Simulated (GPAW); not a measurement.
Runs of GPAW 26.7.0 on ZrPbO3. The structure is cubic, space group Pm-3m (No. 221). Conventional cell: a = 4.209 Å, b = 4.209 Å, c = 4.209 Å, α = 90.00°, β = 90.00°, γ = 90.00°. Around Pb (site symmetry m-3m) lie 12 O at 2.98 Å. Around Zr (site symmetry m-3m) lie 6 O at 2.10 Å. O (site symmetry 4/mmm) has 2 Zr at 2.10 Å as nearest neighbours. The cell is a database's computed one.

```csv
task,level,potentials or basis,k mesh,cutoff (eV),smearing,maxiter,convergence,response ecut,response k mesh,response bands,gap on the mesh (eV)
single point,LDA,"the program's PAW data sets (release 1.2.1) made for this functional, pw",5 × 5 × 5,600,fermi-dirac 0.05 eV,120,default,-,-,-,2.66
single point,TB-mBJ,"GPAW PAW data sets for LDA (gpaw-data 1.2.1), pw",6 × 6 × 6,800,fermi-dirac 0.05 eV,150,-,-,-,-,(a)
dielectric tensor,PBEsol,"PAW data sets generated in the run's folder for this functional, pw",5 × 5 × 5,600,fermi-dirac 0.001 eV,150,-,80 eV,16 × 16 × 16,62,2.69
dielectric tensor,LDA,"the program's PAW data sets (release 1.2.1) made for this functional, pw",5 × 5 × 5,600,fermi-dirac 0.001 eV,150,-,80 eV,16 × 16 × 16,62,2.66
```

Alike in all rows: no spin polarisation; cell as given.

**Question.** Fill in the values left out.

**Answer.** (a) 3.49.

Caveats: spin-orbit coupling is left out, which as a rule narrows the gap of such compounds by several tenths of an eV; the long-wavelength limit can be off by several per cent where d states take part (some runs); an odd mesh through Γ misses points on the zone boundary, where band edges often lie (some runs); a model potential gives levels but no total energy (some runs).

A k mesh can miss the band edges, and the runs leave out spin-orbit coupling on Pb, Zr.

Time and hardware: 4 timed runs behind this (inputs of 5 atoms) took 20 s to 21 min of wall time each, on one thread of Arm Neoverse V1 or Intel Xeon Platinum 8259CL (Skylake/Cascade Lake). For example: LDA single point, 20 s; TB-mBJ single point, 8 min. The times give a sense of scale, and aren't a controlled comparison. The hosts were shared with other jobs, which can slow a run.
